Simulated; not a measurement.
LaSe:

```
CELL_PARAMETERS angstrom
3.71358 0.00000 0.00000
0.00000 3.71358 0.00000
0.00000 0.00000 3.71358
ATOMIC_POSITIONS crystal
La 0.00000 0.00000 0.00000
Se 0.50000 0.50000 0.50000
```

The cell comes from a database or a generator and needn't be the stable form of this composition.

Base run:

| Item | Value |
| --- | --- |
| Program | unnamed code |
| Functional | RPBE |
| Potentials or basis | all-electron LAPW, scalar-relativistic |
| Cutoff | 152 eV (chosen from the basis error) |
| Basis error allowed | 0.001 eV/atom |
| k mesh | 7 × 7 × 7 |
| Occupations | gaussian, width 0.1 eV |
| Spin | no spin polarisation |

Its results: band gap on the k mesh none (metal or under the smearing width); pressure 1.9 GPa.

The run is repeated on the same cell with these changes: functional from RPBE to PBE. What comes out?

Band gap on the k mesh none (metal or under the smearing width); pressure 0.0 GPa.

PBE binds more tightly than RPBE, so the same cell stands under less pressure.

Wall time of the runs with 2 atoms in the input: PBE single point, 5.2 s; RPBE single point, 5.3 s. They ran on 2 threads of Arm Neoverse N1. The times give a sense of scale, and aren't a controlled comparison. The hosts were shared with other jobs. The program was a development build.
